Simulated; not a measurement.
Free-standing chains of the atoms of Ba, named by their start (strip: triangular double chain, ladder: square double chain); atoms and period are relaxed, and energies count from relaxed bulk Ba (Im-3m, 62.99 Å³/atom, gap on the mesh 0.00 eV).

The calculation used an electronic-structure code, DFT PBE, scalar-relativistic, plane waves, PAW.

Plane waves to 420 eV, a k mesh through Γ of 1×1×16 on the computed 2-atom cell and Gaussian smearing (0.05 eV); collinear spin from starting moments 0.5 0.5 μB.

Start (strip chain):

```
Ba
1.0
    12.50000    0.00000    0.00000
     0.00000    9.30000    0.00000
     0.00000    0.00000    4.14168
Ba
2
Direct
  0.35934 0.50000 0.00000
  0.64066 0.50000 0.50000
```

Problem. What does the relaxation give?

Solution. The free energy falls by 48 meV/atom.

```
excess energy (eV per host atom) : 1.049
period (Å)                       : 4.494
gap on the mesh (eV)             : 0.13
size of the moment (μB per cell) : 0.00
```

Relaxed structure:
```
Ba
1.0
    12.50000    0.00000    0.00000
     0.00000    9.30000    0.00000
     0.00000    0.00000    4.49408
Ba
2
Direct
  0.35023 0.50000 0.00000
  0.64977 0.50000 0.50000
```

Spin-orbit coupling is left out, which matters for the bands of heavy elements.

Gaps under about 0.2 eV rest on few k points and may close between them. Each run keeps its start's symmetry and one magnetic start, so lower states can exist.

It took 110 s on 2 threads of Arm Neoverse V1, on a shared host, peak memory 0.73 GiB.